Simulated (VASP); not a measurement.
# MnRh (P4/mmm) in VASP: further runs, part 6 of 8

VASP 6.6.1. Earlier steps stand in the parts before.

### Step 68. Equation of state, PBE, collinear spin, ferromagnetic start, 14.16 Å³/atom

INCAR

```
PREC     = Accurate       # precision mode
ENCUT    = 520            # plane-wave cutoff, eV
EDIFF    = 1E-6           # SCF threshold, eV
ISMEAR   = 1              # smearing method
SIGMA    = 0.1            # smearing width, eV
LREAL    = False          # projectors in reciprocal space
LASPH    = True           # aspherical terms in the spheres
NELM     = 100            # most SCF steps
ALGO     = Normal         # electronic algorithm
ISIF     = 2              # what is computed and relaxed
LWAVE    = False          # write WAVECAR
LCHARG   = False          # write CHGCAR
ISPIN    = 2              # spin polarisation
MAGMOM   = 0.6 4          # initial moments
LORBIT   = 11             # projections on sites
LMAXMIX  = 4              # l up to which the mixer works
GGA      = PE             # functional
ADDGRID  = False
```

KPOINTS

```
Automatic mesh
0
Gamma
  6 6 5
```

POSCAR

```
MnRh
1.0
    2.8064455945      0.0000000000      0.0000000000
    0.0000000000      2.8064455945      0.0000000000
    0.0000000000      0.0000000000      3.5952498172
Rh Mn
1 1
Direct
    0.5000000000      0.5000000000      0.5000000000
    0.0000000000      0.0000000000      0.0000000000
```

Command:

```bash
$ cat potpaw_PBE.64/Rh_pv/POTCAR potpaw_PBE.64/Mn_pv/POTCAR > POTCAR
$ mpirun -np 1 vasp_std > vasp.out
```

Run time: 27 s. Hardware: 1 thread of Intel Xeon Platinum 8488C (Sapphire Rapids), shared host; peak memory 0.17 GiB.

These settings aren't checked as converged: the numbers below hold their error.

What came out:

| Item | Value |
| --- | --- |
| Free energy | -16.4178 eV |
| Pressure | -5.2 GPa |
| Band gap on the k mesh | none (metal or under the smearing width) |
| Net moment | 3.38 μB per cell |
| Site moments | Rh -0.00; Mn +3.27 μB |
| Valence electrons inside the program's atomic spheres | Rh 13.79; Mn 11.55 |

Caveat: the k mesh is coarse (spacing up to 0.37 Å⁻¹), so the values aren't converged.

### Step 69. Equation of state, PBE, collinear spin, ferromagnetic start, 13.33 Å³/atom

Edit INCAR of step 68 so:

```diff
@@ -1,3 +1,3 @@
 PREC     = Accurate       # precision mode
-ENCUT    = 520            # plane-wave cutoff, eV
+ENCUT    = 220            # plane-wave cutoff, eV
 EDIFF    = 1E-6           # SCF threshold, eV
```

KPOINTS

```
Automatic mesh
0
Gamma
  10 10 8
```

POSCAR

```
MnRh
1.0
    2.7508577344      0.0000000000      0.0000000000
    0.0000000000      2.7508577344      0.0000000000
    0.0000000000      0.0000000000      3.5240379453
Rh Mn
1 1
Direct
    0.5000000000      0.5000000000      0.5000000000
    0.0000000000      0.0000000000      0.0000000000
```

Potentials or basis: VASP PAW PBE potentials, release 64 (Rh_pv, Mn_pv).

Command:

```bash
$ cat potpaw_PBE.64/Rh_pv/POTCAR potpaw_PBE.64/Mn_pv/POTCAR > POTCAR
$ mpirun -np 1 vasp_std > vasp.out
```

Run time: 35 s. Hardware: 1 thread of Intel Xeon Platinum 8488C (Sapphire Rapids), shared host; peak memory 0.14 GiB.

The run converged, but a check on its numbers failed (symmetry, net force, bounds or a known fault of this set-up), so they aren't taken as properties of the crystal.

Caveat: the cutoff lies under the usual one of these potentials, so the numbers hold a large basis-set error; the cell as given lies far from equilibrium.

### Step 70. Equation of state, PBE, collinear spin, ferromagnetic start, 14.16 Å³/atom

INCAR is that of step 69.

KPOINTS is that of step 69.

POSCAR

```
MnRh
1.0
    2.8064455945      0.0000000000      0.0000000000
    0.0000000000      2.8064455945      0.0000000000
    0.0000000000      0.0000000000      3.5952498172
Rh Mn
1 1
Direct
    0.5000000000      0.5000000000      0.5000000000
    0.0000000000      0.0000000000      0.0000000000
```

Command:

```bash
$ cat potpaw_PBE.64/Rh_pv/POTCAR potpaw_PBE.64/Mn_pv/POTCAR > POTCAR
$ mpirun -np 1 vasp_std > vasp.out
```

Wall time 24 s (1 thread of Intel Xeon Platinum 8488C (Sapphire Rapids), shared host); peak memory 0.14 GiB.

The run converged, but a check on its numbers failed (symmetry, net force, bounds or a known fault of this set-up), so they aren't taken as properties of the crystal.

Caveat: the cutoff lies under the usual one of these potentials, so the numbers hold a large basis-set error; the cell as given lies far from equilibrium.

### Step 71. Equation of state, PBE, collinear spin, ferromagnetic start, 13.33 Å³/atom

Edit INCAR of step 70 so:

```diff
@@ -1,3 +1,3 @@
 PREC     = Accurate       # precision mode
-ENCUT    = 220            # plane-wave cutoff, eV
+ENCUT    = 340            # plane-wave cutoff, eV
 EDIFF    = 1E-6           # SCF threshold, eV
```

KPOINTS

```
Automatic mesh
0
Gamma
  8 8 7
```

POSCAR

```
MnRh
1.0
    2.7508577344      0.0000000000      0.0000000000
    0.0000000000      2.7508577344      0.0000000000
    0.0000000000      0.0000000000      3.5240379453
Rh Mn
1 1
Direct
    0.5000000000      0.5000000000      0.5000000000
    0.0000000000      0.0000000000      0.0000000000
```

Command:

```bash
$ cat potpaw_PBE.64/Rh_pv/POTCAR potpaw_PBE.64/Mn_pv/POTCAR > POTCAR
$ mpirun -np 1 vasp_std > vasp.out
```

Run time: 35 s. Hardware: 1 thread of Intel Xeon Platinum 8488C (Sapphire Rapids), shared host; peak memory 0.15 GiB.

These settings aren't checked as converged: the numbers below hold their error.

What came out:

- Free energy: -16.3913 eV
- Pressure: 5.1 GPa
- Band gap on the k mesh: none (metal or under the smearing width)
- Net moment: 3.34 μB per cell
- Site moments: Rh +0.07; Mn +3.17 μB
- Valence electrons inside the program's atomic spheres: Rh 13.87; Mn 11.63

### Step 72. Equation of state, PBE, collinear spin, ferromagnetic start, 14.16 Å³/atom

INCAR is that of step 71.

KPOINTS is that of step 71.

POSCAR

```
MnRh
1.0
    2.8064455945      0.0000000000      0.0000000000
    0.0000000000      2.8064455945      0.0000000000
    0.0000000000      0.0000000000      3.5952498172
Rh Mn
1 1
Direct
    0.5000000000      0.5000000000      0.5000000000
    0.0000000000      0.0000000000      0.0000000000
```

Potentials or basis: VASP PAW PBE potentials, release 64 (Rh_pv, Mn_pv).

Command:

```bash
$ cat potpaw_PBE.64/Rh_pv/POTCAR potpaw_PBE.64/Mn_pv/POTCAR > POTCAR
$ mpirun -np 1 vasp_std > vasp.out
```

It took 31 s on 1 thread of Intel Xeon Platinum 8488C (Sapphire Rapids), shared host; peak memory 0.15 GiB.

These settings aren't checked as converged: the numbers below hold their error.

What came out:

```yaml
Free_energy: -16.4010 eV
Pressure: -5.0 GPa
Band_gap_on_the_k_mesh: none (metal or under the smearing width)
Net_moment: 3.51 μB per cell
Site_moments: Rh +0.04; Mn +3.36 μB
Valence_electrons_inside_the_program's_atomic_spheres: Rh 13.79; Mn 11.54
```

### Step 73. Equation of state, PBE, collinear spin, ferromagnetic start, 13.33 Å³/atom

Edit INCAR of step 72 so:

```diff
@@ -1,3 +1,3 @@
 PREC     = Accurate       # precision mode
-ENCUT    = 340            # plane-wave cutoff, eV
+ENCUT    = 650            # plane-wave cutoff, eV
 EDIFF    = 1E-6           # SCF threshold, eV
```

KPOINTS

```
Automatic mesh
0
Gamma
  6 6 5
```

POSCAR

```
MnRh
1.0
    2.7508577344      0.0000000000      0.0000000000
    0.0000000000      2.7508577344      0.0000000000
    0.0000000000      0.0000000000      3.5240379453
Rh Mn
1 1
Direct
    0.5000000000      0.5000000000      0.5000000000
    0.0000000000      0.0000000000      0.0000000000
```

Command:

```bash
$ cat potpaw_PBE.64/Rh_pv/POTCAR potpaw_PBE.64/Mn_pv/POTCAR > POTCAR
$ mpirun -np 1 vasp_std > vasp.out
```

It took 29 s on 1 thread of Intel Xeon Platinum 8488C (Sapphire Rapids), shared host; peak memory 0.18 GiB.

The run converged, but some of its settings lie outside the range that counts as converged, so its numbers aren't taken as properties of the crystal.

What came out:

- Free energy: -16.4228 eV
- Pressure: 4.9 GPa
- Band gap on the k mesh: none (metal or under the smearing width)
- Net moment: 3.21 μB per cell
- Site moments: Rh +0.04; Mn +3.08 μB
- Valence electrons inside the program's atomic spheres: Rh 13.87; Mn 11.64

Caveat: the k mesh is coarse (spacing up to 0.38 Å⁻¹), so the values aren't converged.

### Step 74. Equation of state, PBE, collinear spin, ferromagnetic start, 14.16 Å³/atom

INCAR is that of step 73.

KPOINTS is that of step 73.

POSCAR

```
MnRh
1.0
    2.8064455945      0.0000000000      0.0000000000
    0.0000000000      2.8064455945      0.0000000000
    0.0000000000      0.0000000000      3.5952498172
Rh Mn
1 1
Direct
    0.5000000000      0.5000000000      0.5000000000
    0.0000000000      0.0000000000      0.0000000000
```

Command:

```bash
$ cat potpaw_PBE.64/Rh_pv/POTCAR potpaw_PBE.64/Mn_pv/POTCAR > POTCAR
$ mpirun -np 1 vasp_std > vasp.out
```

It took 33 s on 1 thread of Intel Xeon Platinum 8488C (Sapphire Rapids), shared host; peak memory 0.18 GiB.

These settings aren't checked as converged: the numbers below hold their error.

Results:

```
Free energy                                           : -16.4177 eV
Pressure                                              : -5.3 GPa
Band gap on the k mesh                                : none (metal or under the smearing width)
Net moment                                            : 3.38 μB per cell
Site moments                                          : Rh -0.00; Mn +3.27 μB
Valence electrons inside the program's atomic spheres : Rh 13.79; Mn 11.55
```

Caveat: the k mesh is coarse (spacing up to 0.37 Å⁻¹), so the values aren't converged.

### Step 75. Equation of state, PBE, collinear spin, ferromagnetic start, 13.33 Å³/atom

Edit INCAR of step 74 so:

```diff
@@ -1,3 +1,3 @@
 PREC     = Accurate       # precision mode
-ENCUT    = 650            # plane-wave cutoff, eV
+ENCUT    = 280            # plane-wave cutoff, eV
 EDIFF    = 1E-6           # SCF threshold, eV
```

KPOINTS

```
Automatic mesh
0
Gamma
  10 10 8
```

POSCAR

```
MnRh
1.0
    2.7508577344      0.0000000000      0.0000000000
    0.0000000000      2.7508577344      0.0000000000
    0.0000000000      0.0000000000      3.5240379453
Rh Mn
1 1
Direct
    0.5000000000      0.5000000000      0.5000000000
    0.0000000000      0.0000000000      0.0000000000
```

Potentials or basis: VASP PAW PBE potentials, release 64 (Rh_pv, Mn_pv).

Command:

```bash
$ cat potpaw_PBE.64/Rh_pv/POTCAR potpaw_PBE.64/Mn_pv/POTCAR > POTCAR
$ mpirun -np 1 vasp_std > vasp.out
```

Run time: 35 s. Hardware: 1 thread of Intel Xeon Platinum 8488C (Sapphire Rapids), shared host; peak memory 0.15 GiB.

The run converged, but some of its settings lie outside the range that counts as converged, so its numbers aren't taken as properties of the crystal.

What came out:

```
Free energy                                           : -16.3762 eV
Band gap on the k mesh                                : none (metal or under the smearing width)
Net moment                                            : 3.21 μB per cell
Site moments                                          : Rh +0.03; Mn +3.10 μB
Valence electrons inside the program's atomic spheres : Rh 13.86; Mn 11.64
```

Caveat: the cutoff is under 1.25 times the usual one of these potentials, so pressure, stress and relaxed cells hold a basis-set (Pulay) error.

### Step 76. Equation of state, PBE, collinear spin, ferromagnetic start, 14.16 Å³/atom

INCAR is that of step 75.

KPOINTS is that of step 75.

POSCAR

```
MnRh
1.0
    2.8064455945      0.0000000000      0.0000000000
    0.0000000000      2.8064455945      0.0000000000
    0.0000000000      0.0000000000      3.5952498172
Rh Mn
1 1
Direct
    0.5000000000      0.5000000000      0.5000000000
    0.0000000000      0.0000000000      0.0000000000
```

Command:

```bash
$ cat potpaw_PBE.64/Rh_pv/POTCAR potpaw_PBE.64/Mn_pv/POTCAR > POTCAR
$ mpirun -np 1 vasp_std > vasp.out
```

It took 27 s on 1 thread of Intel Xeon Platinum 8488C (Sapphire Rapids), shared host; peak memory 0.15 GiB.

These settings aren't checked as converged: the numbers below hold their error.

What came out:

```
Free energy                                           : -16.3792 eV
Band gap on the k mesh                                : none (metal or under the smearing width)
Net moment                                            : 3.46 μB per cell
Site moments                                          : Rh +0.05; Mn +3.33 μB
Valence electrons inside the program's atomic spheres : Rh 13.78; Mn 11.55
```

Caveat: the cutoff is under 1.25 times the usual one of these potentials, so pressure, stress and relaxed cells hold a basis-set (Pulay) error.

### Step 77. Equation of state, PBE, collinear spin, ferromagnetic start, 13.33 Å³/atom

Edit INCAR of step 76 so:

```diff
@@ -1,3 +1,3 @@
 PREC     = Accurate       # precision mode
-ENCUT    = 280            # plane-wave cutoff, eV
+ENCUT    = 460            # plane-wave cutoff, eV
 EDIFF    = 1E-6           # SCF threshold, eV
```

KPOINTS

```
Automatic mesh
0
Gamma
  8 8 7
```

POSCAR

```
MnRh
1.0
    2.7508577344      0.0000000000      0.0000000000
    0.0000000000      2.7508577344      0.0000000000
    0.0000000000      0.0000000000      3.5240379453
Rh Mn
1 1
Direct
    0.5000000000      0.5000000000      0.5000000000
    0.0000000000      0.0000000000      0.0000000000
```

Command:

```bash
$ cat potpaw_PBE.64/Rh_pv/POTCAR potpaw_PBE.64/Mn_pv/POTCAR > POTCAR
$ mpirun -np 1 vasp_std > vasp.out
```

Wall time 48 s (1 thread of Intel Xeon Platinum 8488C (Sapphire Rapids), shared host); peak memory 0.17 GiB.

The run converged, but some of its settings lie outside the range that counts as converged, so its numbers aren't taken as properties of the crystal.

What came out:

- Free energy: -16.3868 eV
- Pressure: 6.0 GPa
- Band gap on the k mesh: none (metal or under the smearing width)
- Net moment: 3.34 μB per cell
- Site moments: Rh +0.07; Mn +3.17 μB
- Valence electrons inside the program's atomic spheres: Rh 13.87; Mn 11.64

### Step 78. Equation of state, PBE, collinear spin, ferromagnetic start, 14.16 Å³/atom

INCAR is that of step 77.

KPOINTS is that of step 77.

POSCAR

```
MnRh
1.0
    2.8064455945      0.0000000000      0.0000000000
    0.0000000000      2.8064455945      0.0000000000
    0.0000000000      0.0000000000      3.5952498172
Rh Mn
1 1
Direct
    0.5000000000      0.5000000000      0.5000000000
    0.0000000000      0.0000000000      0.0000000000
```

Potentials or basis: VASP PAW PBE potentials, release 64 (Rh_pv, Mn_pv).

Command:

```bash
$ cat potpaw_PBE.64/Rh_pv/POTCAR potpaw_PBE.64/Mn_pv/POTCAR > POTCAR
$ mpirun -np 1 vasp_std > vasp.out
```

It took 43 s on 1 thread of Intel Xeon Platinum 8488C (Sapphire Rapids), shared host; peak memory 0.17 GiB.

The run converged, but some of its settings lie outside the range that counts as converged, so its numbers aren't taken as properties of the crystal.

Results:

| Quantity | Value |
| --- | --- |
| Free energy | -16.3965 eV |
| Pressure | -4.2 GPa |
| Band gap on the k mesh | none (metal or under the smearing width) |
| Net moment | 3.51 μB per cell |
| Site moments | Rh +0.04; Mn +3.36 μB |
| Valence electrons inside the program's atomic spheres | Rh 13.79; Mn 11.54 |

### Step 79. Equation of state, PBE, collinear spin, ferromagnetic start, 13.33 Å³/atom

Edit INCAR of step 78 so:

```diff
@@ -1,3 +1,3 @@
 PREC     = Accurate       # precision mode
-ENCUT    = 460            # plane-wave cutoff, eV
+ENCUT    = 900            # plane-wave cutoff, eV
 EDIFF    = 1E-6           # SCF threshold, eV
```

KPOINTS

```
Automatic mesh
0
Gamma
  6 6 5
```

POSCAR

```
MnRh
1.0
    2.7508577344      0.0000000000      0.0000000000
    0.0000000000      2.7508577344      0.0000000000
    0.0000000000      0.0000000000      3.5240379453
Rh Mn
1 1
Direct
    0.5000000000      0.5000000000      0.5000000000
    0.0000000000      0.0000000000      0.0000000000
```

Command:

```bash
$ cat potpaw_PBE.64/Rh_pv/POTCAR potpaw_PBE.64/Mn_pv/POTCAR > POTCAR
$ mpirun -np 1 vasp_std > vasp.out
```

Wall time 62 s (1 thread of Intel Xeon Platinum 8488C (Sapphire Rapids), shared host); peak memory 0.23 GiB.

The run converged, but some of its settings lie outside the range that counts as converged, so its numbers aren't taken as properties of the crystal.

What came out:

```yaml
Free_energy: -16.4234 eV
Pressure: 5.0 GPa
Band_gap_on_the_k_mesh: none (metal or under the smearing width)
Net_moment: 3.21 μB per cell
Site_moments: Rh +0.04; Mn +3.08 μB
Valence_electrons_inside_the_program's_atomic_spheres: Rh 13.87; Mn 11.64
```

Caveat: the k mesh is coarse (spacing up to 0.38 Å⁻¹), so the values aren't converged.

### Step 80. Equation of state, PBE, collinear spin, ferromagnetic start, 14.16 Å³/atom

INCAR is that of step 79.

KPOINTS is that of step 79.

POSCAR

```
MnRh
1.0
    2.8064455945      0.0000000000      0.0000000000
    0.0000000000      2.8064455945      0.0000000000
    0.0000000000      0.0000000000      3.5952498172
Rh Mn
1 1
Direct
    0.5000000000      0.5000000000      0.5000000000
    0.0000000000      0.0000000000      0.0000000000
```

Command:

```bash
$ cat potpaw_PBE.64/Rh_pv/POTCAR potpaw_PBE.64/Mn_pv/POTCAR > POTCAR
$ mpirun -np 1 vasp_std > vasp.out
```

Run time: 55 s. Hardware: 1 thread of Intel Xeon Platinum 8488C (Sapphire Rapids), shared host; peak memory 0.23 GiB.

The run converged, but some of its settings lie outside the range that counts as converged, so its numbers aren't taken as properties of the crystal.

What came out:

```
Free energy                                           : -16.4181 eV
Pressure                                              : -5.2 GPa
Band gap on the k mesh                                : none (metal or under the smearing width)
Net moment                                            : 3.38 μB per cell
Site moments                                          : Rh -0.00; Mn +3.27 μB
Valence electrons inside the program's atomic spheres : Rh 13.79; Mn 11.55
```

Caveat: the k mesh is coarse (spacing up to 0.37 Å⁻¹), so the values aren't converged.

### Step 81. Equation of state, PBE, collinear spin, ferromagnetic start, 13.33 Å³/atom

Edit INCAR of step 80 so:

```diff
@@ -1,3 +1,3 @@
 PREC     = Accurate       # precision mode
-ENCUT    = 900            # plane-wave cutoff, eV
+ENCUT    = 340            # plane-wave cutoff, eV
 EDIFF    = 1E-6           # SCF threshold, eV
```

KPOINTS

```
Automatic mesh
0
Gamma
  10 10 8
```

POSCAR

```
MnRh
1.0
    2.7508577344      0.0000000000      0.0000000000
    0.0000000000      2.7508577344      0.0000000000
    0.0000000000      0.0000000000      3.5240379453
Rh Mn
1 1
Direct
    0.5000000000      0.5000000000      0.5000000000
    0.0000000000      0.0000000000      0.0000000000
```

Potentials or basis: VASP PAW PBE potentials, release 64 (Rh_pv, Mn_pv).

Command:

```bash
$ cat potpaw_PBE.64/Rh_pv/POTCAR potpaw_PBE.64/Mn_pv/POTCAR > POTCAR
$ mpirun -np 1 vasp_std > vasp.out
```

Wall time 59 s (1 thread of Intel Xeon Platinum 8488C (Sapphire Rapids), shared host); peak memory 0.17 GiB.

The run converged, but some of its settings lie outside the range that counts as converged, so its numbers aren't taken as properties of the crystal.

Results:

```yaml
Free_energy: -16.3842 eV
Pressure: 4.1 GPa
Band_gap_on_the_k_mesh: none (metal or under the smearing width)
Net_moment: 3.21 μB per cell
Site_moments: Rh +0.03; Mn +3.10 μB
Valence_electrons_inside_the_program's_atomic_spheres: Rh 13.87; Mn 11.63
```

### Step 82. Equation of state, PBE, collinear spin, ferromagnetic start, 14.16 Å³/atom

INCAR is that of step 81.

KPOINTS is that of step 81.

POSCAR

```
MnRh
1.0
    2.8064455945      0.0000000000      0.0000000000
    0.0000000000      2.8064455945      0.0000000000
    0.0000000000      0.0000000000      3.5952498172
Rh Mn
1 1
Direct
    0.5000000000      0.5000000000      0.5000000000
    0.0000000000      0.0000000000      0.0000000000
```

Command:

```bash
$ cat potpaw_PBE.64/Rh_pv/POTCAR potpaw_PBE.64/Mn_pv/POTCAR > POTCAR
$ mpirun -np 1 vasp_std > vasp.out
```

Wall time 63 s (1 thread of Intel Xeon Platinum 8488C (Sapphire Rapids), shared host); peak memory 0.17 GiB.

These settings aren't checked as converged: the numbers below hold their error.

Results:

```
Free energy                                           : -16.3875 eV
Pressure                                              : -5.4 GPa
Band gap on the k mesh                                : none (metal or under the smearing width)
Net moment                                            : 3.46 μB per cell
Site moments                                          : Rh +0.05; Mn +3.32 μB
Valence electrons inside the program's atomic spheres : Rh 13.79; Mn 11.54
```

### Step 83. Equation of state, PBE, collinear spin, ferromagnetic start, 13.33 Å³/atom

Edit INCAR of step 82 so:

```diff
@@ -1,3 +1,3 @@
 PREC     = Accurate       # precision mode
-ENCUT    = 340            # plane-wave cutoff, eV
+ENCUT    = 520            # plane-wave cutoff, eV
 EDIFF    = 1E-6           # SCF threshold, eV
```

KPOINTS

```
Automatic mesh
0
Gamma
  8 8 7
```

POSCAR

```
MnRh
1.0
    2.7508577344      0.0000000000      0.0000000000
    0.0000000000      2.7508577344      0.0000000000
    0.0000000000      0.0000000000      3.5240379453
Rh Mn
1 1
Direct
    0.5000000000      0.5000000000      0.5000000000
    0.0000000000      0.0000000000      0.0000000000
```

Command:

```bash
$ cat potpaw_PBE.64/Rh_pv/POTCAR potpaw_PBE.64/Mn_pv/POTCAR > POTCAR
$ mpirun -np 1 vasp_std > vasp.out
```

Run time: 50 s. Hardware: 1 thread of Intel Xeon Platinum 8488C (Sapphire Rapids), shared host; peak memory 0.18 GiB.

The run converged, but some of its settings lie outside the range that counts as converged, so its numbers aren't taken as properties of the crystal.

Results:

| Item | Value |
| --- | --- |
| Free energy | -16.3878 eV |
| Pressure | 6.3 GPa |
| Band gap on the k mesh | none (metal or under the smearing width) |
| Net moment | 3.34 μB per cell |
| Site moments | Rh +0.07; Mn +3.17 μB |
| Valence electrons inside the program's atomic spheres | Rh 13.87; Mn 11.63 |

(Part 6 of 8 ends here.)
